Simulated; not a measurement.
This input for Ir2P was spoiled on purpose:

```yaml
crystal:
  lattice:
    - [0.0, 2.7935252919, 2.7935252919]
    - [2.7935252919, 0.0, 2.7935252919]
    - [2.7935252919, 2.7935252919, 0.0]
  atoms:
    - { symbol: P, position: [0.0, 0.0, 0.0] }
    - { symbol: Ir, position: [0.25, 0.25, 0.25] }
    - { symbol: Ir, position: [0.75, 0.75, 0.75] }
basis:
  ecutwfc: 420
  ecutrho_ratio: 4
kpoints:
  mp_grid: { grid: [10, 10, 10] }
hamiltonian:
  xc: pbe
scf:
  occupations: { method: gaussian, width: 0.05 }
  max_iter: 80
output:
  forces: true
  stress: true
magnetization:
  noncollinear: true
  spin_orbit: true
total_charge: 6
```

Launched as:
```sh
dft run input.yaml --threads 4 --pin off --max-ram 7168MiB --backend cpu --events-out ev --progress --plain --runs-dir out
```

What the program printed:

SCF trace (energy estimate counted from the last row):
| iteration | ΔE (eV) | density residual (eV) | M (μB) |
| --- | --- | --- | --- |
| 1 | -39.944 | 1.35e2 | 0.00e0 |
| 2 | -11.377 | 4.33e1 | 0.00e0 |
| 3 | 0.210 | 1.11e0 | 0.00e0 |
| 4 | -0.021 | 2.98e-1 | 0.00e0 |
| 5 | 0.013 | 8.30e-2 | 0.00e0 |
| 6 | 0.006 | 2.03e-3 | 0.00e0 |
| 7 | 3.9e-04 | 1.91e-4 | 0.00e0 |
| 8 | 2.0e-06 | 2.47e-5 | 0.00e0 |
| 9 | 0.000 | 1.19e-7 | 0.00e0 |
| 10 | 0.000 | 3.38e-9 | 0.00e0 |

```
SCF 1 converged in 10 iterations: F = -24800.970312 eV  dr2 = 3.38e-9
SCF converged after 10 iterations
Magnetization: |M| = 0.0000 μB,  M = (+0.0000, +0.0000, +0.0000) μB
Absolute magnetization: 0.0000 μB (∫|m|)
  site 0: m = (+0.0000, +0.0000, +0.0000) μB, |m| = 0.0000 μB  (R = 1.00 Å)
  site 1: m = (+0.0000, +0.0000, +0.0000) μB, |m| = 0.0000 μB  (R = 1.00 Å)
  site 2: m = (+0.0000, +0.0000, +0.0000) μB, |m| = 0.0000 μB  (R = 1.00 Å)
Free energy (F): -24800.970312 eV
E sigma→0 (E₀):  -24800.965857 eV
Entropy (-TS):   -0.008912 eV (-2.971 meV/atom)
Fermi energy:    16.826072 eV
--- Forces (eV/Å), atoms counted from 1 ---
  atom   1  P      0.00000000     0.00000000     0.00000000
  atom   2  Ir     0.00000000     0.00000000     0.00000000
  atom   3  Ir     0.00000000     0.00000000     0.00000000
--- Stress (GPa, compression-positive) ---
       60.134137       0.000000       0.000000
        0.000000      60.134137       0.000000
        0.000000       0.000000      60.134137
  P = ⅓ Tr σ = 60.1341 GPa (601.341 kbar)
```

Problem. What is wrong with it?

Solution. A charge that the system can't hold. Against the sound input: total_charge: 6 (the cap on iterations is only a precaution).

The run converged all the same; its pressure of 60 GPa shows the fault against the sound run's. The net charge is balanced by a uniform background. It ran for 5 s on 4 threads of Arm Neoverse V1, on a shared host, peak memory 0.53 GiB. The run before the change (PBE with spin–orbit coupling, 420 eV, 10×10×10 mesh) gave:

```tsv
run	P (GPa)	gap on the mesh (eV)	cell moment (μB)	largest force component (eV/Å)
sound	0.0	metal	0.00 (no moment typed)	0.000
spoiled	60.1	metal	0.00 (no moment typed)	0.000
```

The chain of runs began from a cell as deposited in COD, expanded in volume.
